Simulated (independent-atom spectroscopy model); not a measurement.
## NiAgO₂: microprobe k-ratios

Material: NiAgO₂, density 7.199 g/cm³ (from a cell in the Crystallography Open Database). Simulated microprobe data: single-scattering Monte Carlo (8000 tracks, Dirac elastic cross sections, Joy-Luo stopping), k-ratios against notional pure-element standards, absorption on the way out, no fluorescence or Coster-Kronig feeding. H to Be give no line. Absorption of lines under 1 keV comes from tables that are poor there, so their k-ratios are uncertain by tens of per cent; lines near an edge of the matrix are ill-defined too.

Input settings:

```yaml
task: "epma"
elements: ["Ni", "Ag", "O"]
counts: [1, 1, 2]
density: 7.199   # g/cm^3
beam_energy: 20.0   # keV
take_off_angle: 40   # deg
```

Beam 20 keV at normal incidence, take-off angle 40°.

```csv
line,mass share (%),k-ratio,k / mass fraction,escaping fraction,mean depth (nm)
Ni Kα,29.6,0.293,0.99,0.95,300
Ag Lα,54.3,0.494,0.91,0.81,360
O Kα,16.1,0.0348,0.22,0.09,410
```

Run: 0.92 s of CPU time on 1 thread of Intel(R) Xeon(R) Processor @ 2.60GHz (shared host), peak memory 0.87 GiB. The time includes the standards where they had not yet been cached.
